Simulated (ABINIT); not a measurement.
# PtS (P4_2/mmc) in ABINIT: relaxation of cell and atoms with LDA

Aim: the relaxation of cell and atoms of PtS with LDA.

Program: ABINIT 10.8.3 (patched build). These are calculated values, not measurements. Logs are shortened: lines on timing, memory, paths and dates and some standing lists are left out, and cuts for length are marked. The log counts tension as positive stress, the text compression.

### 1 Starting point

Symmetry: P4_2/mmc, No. 131, tetragonal system. The conventional cell has a = 3.494 Å, b = 3.494 Å, c = 6.116 Å, α = 90.00°, β = 90.00°, γ = 90.00°. Pt (site symmetry mmm) has 4 S at 2.32 Å as nearest neighbours. S (site symmetry -4m2) has 4 Pt at 2.32 Å as nearest neighbours.

The cell comes from a database or a generator and needn't be the stable form of this composition.

### 2 Relaxation of cell and atoms, LDA

run.abi

```
pp_dirpath "./"
pseudos "Pt.LDA_PW-JTH.xml, S.LDA_PW-JTH.xml"

acell 3*1.0 Angstrom
rprim
     3.4944617300     0.0000000000     0.0000000000
     0.0000000000     3.4944617300     0.0000000000
     0.0000000000     0.0000000000     6.1162938900
ntypat 2
znucl 78 16
natom 4
typat 1 1 2 2
xcart
     0.0000000000     1.7472308650     0.0000000000
     1.7472308650     0.0000000000     3.0581469450
     0.0000000000     0.0000000000     1.5290734725
     0.0000000000     0.0000000000     4.5872204175 Angstrom
chkprim 0
chksymtnons 0
tolsym 1.0e-6

ecut 20.0
pawecutdg 40.0
pawovlp -1

kptopt 1
ngkpt 8 8 5
nshiftk 1
shiftk 0.0 0.0 0.0

ixc 7

nband 20
occopt 3
tsmear 0.05 eV

nstep 100
tolvrs 1.0e-9

iomode 3
prtwf 0
prtden 0
prteig 0
prtebands 0

ionmov 2
ntime 60
tolmxf 0.0002
optcell 2
dilatmx 1.08
ecutsm 0.5
```

Potentials or basis: JTH PAW LDA v2.0.

On the command line:

```bash
$ abinit run.abi > log 2>&1
```

run.abo:

```text
.Version 10.8.3 of ABINIT
 Symmetries : space group P4_2/m m c (#131); Bravais tP (primitive tetrag.)
================================================================================
 Values of the parameters that define the memory need of the present run
     intxc =       0    ionmov =       2      iscf =      17    lmnmax =      18
     lnmax =       6     mgfft =      54  mpssoang =       3    mqgrid =    3554
     natom =       4  nloc_mem =       2    nspden =       1   nspinor =       1
    nsppol =       1      nsym =      16    n1xccc =       1    ntypat =       2
    occopt =       3   xclevel =       1
       mpw =        2756          nfft =       48600          nkpt =          45
 PAW method is used; the additional fine FFT grid is defined by:
   mgfftf=        72    nfftf =    145800
================================================================================
================================================================================

--------------------------------------------------------------------------------
------------- Echo of variables that govern the present computation ------------
--------------------------------------------------------------------------------
 -outvars: echo values of preprocessed input variables --------
            acell      1.8897261259E+00  1.8897261259E+00  1.8897261259E+00 Bohr
              amu      1.95080000E+02  3.20660000E+01
          chkprim           0
      chksymtnons           0
          dilatmx      1.08000000E+00
             ecut      2.00000000E+01 Hartree
           ecutsm      5.00000000E-01 Hartree
           ionmov           2
              ixc           7
         kptrlatt        8    0    0      0    8    0      0    0    5
          kptrlen      5.28286050E+01
            natom           4
            nband          20
            ngfft          30      30      54
          ngfftdg          45      45      72
             nkpt          45
            nstep         100
             nsym          16
            ntime          60
           ntypat           2
           occopt           3
          optcell           2
        pawecutdg      4.00000000E+01 Hartree
          pawovlp     -1.0000000000E+00
           prtden           0
        prtebands           0
           prteig           0
            prtwf           0
            rprim      3.4944617300E+00  0.0000000000E+00  0.0000000000E+00
                       0.0000000000E+00  3.4944617300E+00  0.0000000000E+00
                       0.0000000000E+00  0.0000000000E+00  6.1162938900E+00
          spgroup         131
           tolmxf      2.00000000E-04
           tolsym      1.00000000E-06
           tolvrs      1.00000000E-09
           tsmear      1.83746611E-03 Hartree
            typat      1  1  2  2
           useylm           1
           xangst      0.0000000000E+00  1.7472308650E+00  0.0000000000E+00
                       1.7472308650E+00  0.0000000000E+00  3.0581469450E+00
                       0.0000000000E+00  0.0000000000E+00  1.5290734725E+00
                       0.0000000000E+00  0.0000000000E+00  4.5872204175E+00
            xcart      0.0000000000E+00  3.3017878136E+00  0.0000000000E+00
                       3.3017878136E+00  0.0000000000E+00  5.7790601788E+00
                       0.0000000000E+00  0.0000000000E+00  2.8895300894E+00
                       0.0000000000E+00  0.0000000000E+00  8.6685902682E+00
             xred      0.0000000000E+00  5.0000000000E-01  0.0000000000E+00
                       5.0000000000E-01  0.0000000000E+00  5.0000000000E-01
                       0.0000000000E+00  0.0000000000E+00  2.5000000000E-01
                       0.0000000000E+00  0.0000000000E+00  7.5000000000E-01
            znucl       78.00000   16.00000

================================================================================

 chkinp: Checking input parameters for consistency.

================================================================================
== DATASET  1 ==================================================================

--- !DatasetInfo
iteration_state: {dtset: 1, }
dimensions: {natom: 4, nkpt: 45, mband: 20, nsppol: 1, nspinor: 1, nspden: 1, mpw: 2756, }
cutoff_energies: {ecut:  20.0, pawecutdg:  40.0, }
electrons: {nelect:   3.20000000E+01, charge:   0.00000000E+00, occopt:   3.00000000E+00, tsmear:   1.83746611E-03, }
meta: {optdriver: 0, ionmov: 2, optcell: 2, iscf: 17, paral_kgb: 0, }
...

 Exchange-correlation functional for the present dataset will be:
  LDA: Perdew-Wang 92 LSD fit to Ceperley-Alder data - ixc=7
  J.P.Perdew and Y.Wang, PRB 45, 13244 (1992)

 Real(R)+Recip(G) space primitive vectors, cartesian coordinates (Bohr,Bohr^-1):
[... 35 lines left out ...]

================================================================================

=== [ionmov= 2] Broyden-Fletcher-Goldfarb-Shanno method (forces)
================================================================================

--- Iteration: ( 1/60) Internal Cycle: (1/1)
--------------------------------------------------------------------------------

---SELF-CONSISTENT-FIELD CONVERGENCE--------------------------------------------
[... 903 lines left out ...]
 Difference of energy with previous step (new-old):
           Absolute (Ha)=-8.67658E-08
           Relative     =-1.15416E-09

 At Broyd/MD step   8, gradients are converged :
  max grad (force/stress) = 2.7028E-05 < tolmxf= 2.0000E-04 ha/bohr (free atoms)

================================================================================

 ----iterations are completed or convergence reached----

 Mean square residual over all n,k,spin=   15.898E-09; max=  88.767E-07
 reduced coordinates (array xred) for    4 atoms
       0.000000000000      0.500000000000     -0.000000000000
       0.500000000000      0.000000000000      0.500000000000
      -0.000000000000      0.000000000000      0.250000000000
       0.000000000000     -0.000000000000      0.750000000000
 rms dE/dt=  5.9383E-30; max dE/dt=  0.0000E+00; dE/dt below (all hartree)
    1       0.000000000000      0.000000000000      0.000000000000
    2       0.000000000000      0.000000000000      0.000000000000
    3       0.000000000000      0.000000000000     -0.000000000000
    4       0.000000000000      0.000000000000     -0.000000000000

 cartesian coordinates (angstrom) at end:
    1      0.00000000000000     1.72489553202555    -0.00000000000000
    2      1.72489553202555     0.00000000000000     3.03142284702884
    3     -0.00000000000000     0.00000000000000     1.51571142351442
    4      0.00000000000000    -0.00000000000000     4.54713427054325

 cartesian forces (hartree/bohr) at end:
    1     -0.00000000000000    -0.00000000000000    -0.00000000000000
    2     -0.00000000000000    -0.00000000000000    -0.00000000000000
    3     -0.00000000000000    -0.00000000000000    -0.00000000000000
    4     -0.00000000000000    -0.00000000000000     0.00000000000000
 frms,max,avg= 4.3727748E-31 1.3082136E-30   0.000E+00  0.000E+00  0.000E+00 h/b

 cartesian forces (eV/Angstrom) at end:
    1     -0.00000000000000    -0.00000000000000    -0.00000000000000
    2     -0.00000000000000    -0.00000000000000    -0.00000000000000
    3     -0.00000000000000    -0.00000000000000    -0.00000000000000
    4     -0.00000000000000    -0.00000000000000     0.00000000000000
 frms,max,avg= 2.2485712E-29 6.7271047E-29   0.000E+00  0.000E+00  0.000E+00 e/A
 length scales=  6.519160302661  6.519160302661 11.457117905408 bohr
              =  3.449791064051  3.449791064051  6.062845694058 angstroms
 Fermi (or HOMO) energy (hartree) =   0.25289   Average Vxc (hartree)=  -0.40279
 Eigenvalues (hartree) for nkpt=  45  k points:
 kpt#   1, nband= 20, wtk=  0.00313, kpt=  0.0000  0.0000  0.0000 (reduced coord)
  -0.33244   -0.24820   -0.09399    0.00308    0.00308    0.07562    0.11267    0.12950
   0.14120    0.14120    0.15873    0.15873    0.16082    0.16732    0.17262    0.18748
   0.37224    0.37224    0.37933    0.43069
      occupation numbers for kpt#   1
   2.00000    2.00000    2.00000    2.00000    2.00000    2.00000    2.00000    2.00000
   2.00000    2.00000    2.00000    2.00000    2.00000    2.00000    2.00000    2.00000
   0.00000    0.00000    0.00000    0.00000
 prteigrs : prtvol=0 or 1, do not print more k-points.

--- !EnergyTerms
iteration_state     : {dtset: 1, itime: 8, icycle: 1, }
comment             : Components of total free energy in Hartree
kinetic             :  2.49564505909141E+01
hartree             :  1.12574843910892E+01
xc                  : -1.31086976577817E+01
Ewald energy        : -7.26993640082163E+01
psp_core            :  4.40325862715623E+00
local_psp           : -3.94191513519276E+01
PAW spherical_terms :  9.43312993510660E+00
internal            : -7.51768894736595E+01
'-kT*entropy'       : -8.03101832457059E-06
total_energy        : -7.51768975046778E+01
total_energy_eV     : -2.04566759477431E+03
...

--- !EnergyTermsDC
iteration_state     : {dtset: 1, itime: 8, icycle: 1, }
comment             : '"Double-counting" decomposition of free energy'
band_energy         :  1.91344453349918E+00
Ewald energy        : -7.26993640082163E+01
psp_core            :  4.40325862715623E+00
xc_dc               : -1.00942232454086E+01
PAW spherical_terms :  1.30000318229307E+00
internal            : -7.51768809106764E+01
'-kT*entropy'       : -8.03101832457059E-06
total_energy_dc     : -7.51768889416948E+01
total_energy_dc_eV  : -2.04566736176367E+03
...

--- !EnergyTermsWithPAWCore
iteration_state     : {dtset: 1, itime: 8, icycle: 1, }
comment             : 'Components of total free energy, including PAW core contributions'
Total energy        : -3.76031007597060E+04
Total energy DC     : -3.76031007511431E+04
Total energy (eV)   : -1.02323249881890E+06
Total energy DC (eV): -1.02323249858589E+06
...

 Cartesian components of stress tensor (hartree/bohr^3)
  sigma(1 1)=  6.32632315E-08  sigma(3 2)=  0.00000000E+00
  sigma(2 2)=  6.32632315E-08  sigma(3 1)=  0.00000000E+00
  sigma(3 3)=  2.70284512E-07  sigma(2 1)=  0.00000000E+00

-Cartesian components of stress tensor (GPa)         [Pressure= -3.8915E-03 GPa]
- sigma(1 1)=  1.86126853E-03  sigma(3 2)=  0.00000000E+00
- sigma(2 2)=  1.86126853E-03  sigma(3 1)=  0.00000000E+00
- sigma(3 3)=  7.95204490E-03  sigma(2 1)=  0.00000000E+00

== END DATASET(S) ==============================================================
================================================================================

 -outvars: echo values of variables after computation  --------
            acell      6.5191603027E+00  6.5191603027E+00  1.1457117905E+01 Bohr
           etotal     -7.5176888942E+01
            fcart     -0.0000000000E+00 -0.0000000000E+00 -4.8197342317E-31
                      -0.0000000000E+00 -0.0000000000E+00 -4.8197342317E-31
                      -0.0000000000E+00 -0.0000000000E+00 -3.4426673084E-31
                      -0.0000000000E+00 -0.0000000000E+00  1.3082135772E-30
           strten      6.3263231504E-08  6.3263231504E-08  2.7028451238E-07
                       0.0000000000E+00  0.0000000000E+00  0.0000000000E+00
           xangst      0.0000000000E+00  1.7248955320E+00 -1.0009128954E-31
                       1.7248955320E+00  2.0176678714E-33  3.0314228470E+00
                      -1.1369431566E-30  1.1389608245E-30  1.5157114235E+00
                       1.1369431566E-30 -1.1429961603E-30  4.5471342705E+00
             xred      0.0000000000E+00  5.0000000000E-01 -1.6508962060E-32
                       5.0000000000E-01  5.8486668727E-34  5.0000000000E-01
                      -3.2956870012E-31  3.3015356680E-31  2.5000000000E-01
                       3.2956870012E-31 -3.3132330018E-31  7.5000000000E-01
 Calculation completed.
```

Wall time 9.4 min (1 thread of Arm Neoverse V2, shared host); peak memory 0.18 GiB.

What came out:

```
Free energy                            : -2045.6674 eV
Relaxed volume                         : 18.04 Å³/atom
Relaxed cell                           : a = 3.450 Å, b = 3.450 Å, c = 6.063 Å, α = 90.00°, β = 90.00°, γ = 90.00°
Space group after relaxing (to 0.05 Å) : P4_2/mmc (No. 131)
Energy gained by relaxing              : 10.4 meV/atom
Ionic steps                            : 8
Pressure after relaxing                : 0.0 GPa
Band gap on the k mesh                 : 0.40 eV, direct
```

The path:
```tsv
step	energy change (eV)	largest force (eV/Å)	pressure (GPa)	volume (Å³)
1	0.0000	0.0000	-5.23	74.69
2	-0.0304	0.0000	-2.77	73.50
3	-0.0410	0.0000	0.12	72.23
4	-0.0412	0.0000	-0.03	72.28
5	-0.0416	0.0000	-0.20	72.30
6	-0.0418	0.0000	-0.16	72.24
7	-0.0418	0.0000	-0.04	72.17
8	-0.0418	0.0000	0.00	72.15
```

Final structure:
```
CELL_PARAMETERS angstrom
3.44979 0.00000 0.00000
0.00000 3.44979 0.00000
0.00000 0.00000 6.06285
ATOMIC_POSITIONS crystal
Pt 0.00000 0.50000 0.00000
Pt 0.50000 0.00000 0.50000
S 0.00000 0.00000 0.25000
S 0.00000 0.00000 0.75000
```

Caveat: spin-orbit coupling is left out, which moves the levels of the heavy elements; an odd mesh through Γ misses points on the zone boundary, where band edges often lie; the atomic spheres overlap. LDA gaps usually lie below the measured ones, often by a third to a half.
